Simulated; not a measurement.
Computed with an electronic-structure code, DFT PBE, scalar-relativistic, plane waves, PAW. All cells share a 420 eV cutoff and Γ-centred k meshes spaced at most about 0.3 Å⁻¹ (about 0.25 or finer for metals, 2π included). No spin polarisation.

All energies are static (0 K, no zero-point motion).

Task: Which of these relaxed structures of SnO is the lowest in energy?
A.

```
CELL_PARAMETERS angstrom
0.00000 2.73932 2.73932
2.73932 0.00000 2.73932
2.73932 2.73932 0.00000
ATOMIC_POSITIONS crystal
Sn 0.75000 0.75000 0.75000
O 0.00000 0.00000 0.00000
```

B.

```
CELL_PARAMETERS angstrom
3.42437 0.00000 0.00000
-1.71219 2.96559 0.00000
0.00000 0.00000 6.38239
ATOMIC_POSITIONS crystal
Sn 0.33333 0.66667 0.25000
Sn 0.66667 0.33333 0.75000
O 0.00000 0.00000 0.00000
O 0.00000 0.00000 0.50000
```

C.

```
CELL_PARAMETERS angstrom
3.78484 0.00000 0.00000
-1.89242 3.27776 0.00000
0.00000 0.00000 3.05634
ATOMIC_POSITIONS crystal
Sn 0.00000 0.00000 0.50000
O 0.33333 0.66667 0.50000
```

D.

```
CELL_PARAMETERS angstrom
3.13193 0.00000 0.00000
0.00000 3.13193 0.00000
0.00000 0.00000 3.13193
ATOMIC_POSITIONS crystal
Sn 0.00000 0.00000 0.00000
O 0.50000 0.50000 0.50000
```

Result: C. The next of these, A, lies 63 meV/atom higher. Forms: C P-6m2; A zinc blende type, F-43m; B anti-nickel arsenide type, P6_3/mmc; D caesium chloride type, Pm-3m. Counting O atoms around Sn (those within 1.25 times the shortest such distance or 1.15 times the sum of covalent radii, 1.27 where that leaves under three; the shortest distance is added where it exceeds 1.18 times the sum of covalent radii): C has Sn 3; A has Sn 4; B has Sn 6 from 2.5 Å; D has Sn 8 from 2.7 Å. All come from invented guesses. The lowest form computed isn't among them: it has the litharge type, space group P4/nmm (No. 129), 19.0 Å³/atom, is reached from a cell as deposited in COD and lies 0.40 eV/atom below the best shown.

Cells relaxed within their symmetry can be saddle points. Some candidate types were left out of the draw beforehand, so a known form may be missing.
